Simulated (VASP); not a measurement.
The system is K.

```
K
1.0
     0.00000   -3.39187   -3.39187
    -3.39187    0.00000   -3.39187
     3.39187    3.39187   -6.78375
K
2
Direct
  0.51436 0.46973 0.48548
  0.98564 0.03027 0.01452
```

This isn't the form of K at room conditions, which is bcc.

The cell isn't the ideal one: a zone-boundary wave of random shape, sigma 0.15 Å.

```yaml
Program: VASP 6.6.1
Task: relaxation of cell and atoms
Functional: PBE
Potentials_or_basis: VASP PAW PBE potentials, release 64 (K_sv)
Cutoff: 600 eV
k_mesh: 7 × 7 × 4
Occupations: methfessel-paxton, width 0.1 eV
Spin: no spin polarisation
```

At the start: pressure -0.2 GPa; volume 78.05 Å³/atom.

Question: Where does the relaxation end?

Answer: Over 17 steps the energy falls by 10.9 meV/atom and the volume is 73.49 Å³/atom (-5.8 %); space group P-1 (No. 2, to 0.05 Å).

Step by step:
| step | energy change (eV) | largest force (eV/Å) | pressure (GPa) | volume (Å³) |
| --- | --- | --- | --- | --- |
| 1 | 0.0000 | 0.0845 | -0.15 | 156.09 |
| 2 | -0.0028 | 0.0830 | -0.12 | 154.40 |
| 3 | -0.0083 | 0.0778 | -0.02 | 149.40 |
| 4 | -0.0051 | 0.0658 | 0.24 | 139.66 |
| 5 | -0.0095 | 0.0741 | 0.06 | 146.09 |
| 6 | -0.0112 | 0.0660 | 0.05 | 146.36 |
| 7 | -0.0152 | 0.0438 | 0.02 | 147.14 |
| 8 | -0.0179 | 0.0124 | -0.03 | 148.65 |
| 9 | -0.0194 | 0.0185 | 0.00 | 147.62 |
| 10 | -0.0195 | 0.0212 | 0.00 | 147.32 |
| 11 | -0.0204 | 0.0199 | 0.00 | 147.32 |
| 12 | -0.0206 | 0.0190 | 0.00 | 147.29 |
| 13 | -0.0212 | 0.0155 | 0.00 | 147.52 |
| 14 | -0.0212 | 0.0141 | -0.01 | 147.64 |
| 15 | -0.0215 | 0.0114 | 0.00 | 147.18 |
| 16 | -0.0217 | 0.0091 | 0.02 | 146.51 |
| 17 | -0.0218 | 0.0086 | 0.01 | 146.98 |

Final structure:
```cif
data_structure
_symmetry_space_group_name_H-M 'P 1'
_symmetry_Int_Tables_number 1
_cell_length_a 4.6093
_cell_length_b 4.6120
_cell_length_c 7.9418
_cell_angle_alpha 78.882
_cell_angle_beta 79.260
_cell_angle_gamma 63.254
_cell_volume 146.98
loop_
_atom_site_label
_atom_site_type_symbol
_atom_site_fract_x
_atom_site_fract_y
_atom_site_fract_z
_atom_site_occupancy
K1 K 0.49909 0.48571 0.49943 1
K2 K 0.00091 0.01429 0.00057 1
```

Cost: the PBE cell relaxation behind this (2 atoms in its input) took 22 min (wall time) on one MPI rank of Intel Xeon 6975P-C (Granite Rapids). Launch command: `mpirun -np 1 vasp_std > vasp.out`. The host was shared with other jobs, which can slow a run.
